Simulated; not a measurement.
The system is EuNi2Ge2.

```xyz
5
Lattice="-2.0531 2.0531 5.0246 2.0531 -2.0531 5.0246 2.0531 2.0531 -5.0246" Properties=species:S:1:pos:R:3 pbc="T T T"
Eu    0.0000    0.0000    0.0000
Ge    0.0000    0.0000    3.6652
Ge    0.0000    0.0000    6.3840
Ni    0.0000    2.0531    2.5123
Ni    2.0531    0.0000    2.5123
```

The cell is a database's computed one.

Base run:

```yaml
Program: an electronic-structure code
Functional: r2SCAN
Potentials_or_basis: all-electron LAPW, scalar-relativistic
Cutoff: 325 eV (chosen from the basis error)
Basis_error_allowed: 0.002 eV/atom
k_mesh: 9 × 9 × 9
Occupations: fermi-dirac, width 0.05 eV
Spin: collinear spin, ferromagnetic start
Starting_moments: "[7.0, 0.0, 0.0, 1.0, 1.0] μB"
```

Its results: pressure -0.3 GPa; net moment 7.03 μB per cell; site moments Eu +6.68; Ge -0.01; Ni +0.06 μB.

Problem. The run is repeated on the same cell with these changes: functional from r2SCAN to PBEsol. What comes out?

Solution. Pressure -3.1 GPa; net moment 6.87 μB per cell; site moments Eu +6.60; Ge -0.01; Ni +0.02 μB.

Caveats: an open f shell can end in a state above the lowest.

Wall times with 5 atoms in the input: PBEsol band structure, 69 s; r2SCAN band structure, 1.8 min. They ran on 4 threads of Intel Xeon 6975P-C (Granite Rapids). This isn't a like-for-like benchmark. The hosts were shared with other jobs. The program was a development build.
